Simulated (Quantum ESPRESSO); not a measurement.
A run of Quantum ESPRESSO 7.5 is set up as follows.

The input pw.in:

```
&CONTROL
  calculation = 'scf'
  prefix = 'pwscf'
  outdir = './tmp'
  pseudo_dir = './pseudo'
  tprnfor = .true.
  disk_io = 'nowf'
/
&SYSTEM
  ibrav = 0
  nat = 2
  ntyp = 2
  ecutwfc = 70
  nbnd = 6
  input_dft = 'pbe0'
  occupations = 'fixed'
  nqx1 = 8
  nqx2 = 8
  nqx3 = 8
  ecutfock = 140
/
&ELECTRONS
  conv_thr = 1d-07
  electron_maxstep = 120
  mixing_beta = 0.5
  adaptive_thr = .true.
/
ATOMIC_SPECIES
Li     6.9400 Li_ONCV_PBE-1.2.upf
H      1.0080 H_ONCV_PBE-1.2.upf
CELL_PARAMETERS angstrom
   0.0000000000    2.0367500000    2.0367500000
   2.0367500000    0.0000000000    2.0367500000
   2.0367500000    2.0367500000    0.0000000000
ATOMIC_POSITIONS crystal
Li     0.0000000000    0.0000000000    0.0000000000
H      0.5000000000    0.5000000000    0.5000000000
K_POINTS automatic
8 8 8 0 0 0
```

Potentials or basis: SG15 PBE 1.2.

Command:

```bash
$ OMP_NUM_THREADS=1 mpirun -n 4 pw.x -nk 4 -in pw.in > pw.out
```

(1) What does it give for the band gap on the k mesh?

## Answers

(1) 4.69 eV, direct.

The PBE0 single point behind this (2 atoms in its input) took 2.2 min of wall time on 4 MPI ranks of Intel Xeon 6975P-C (Granite Rapids). The host was shared with other jobs, which can slow a run.
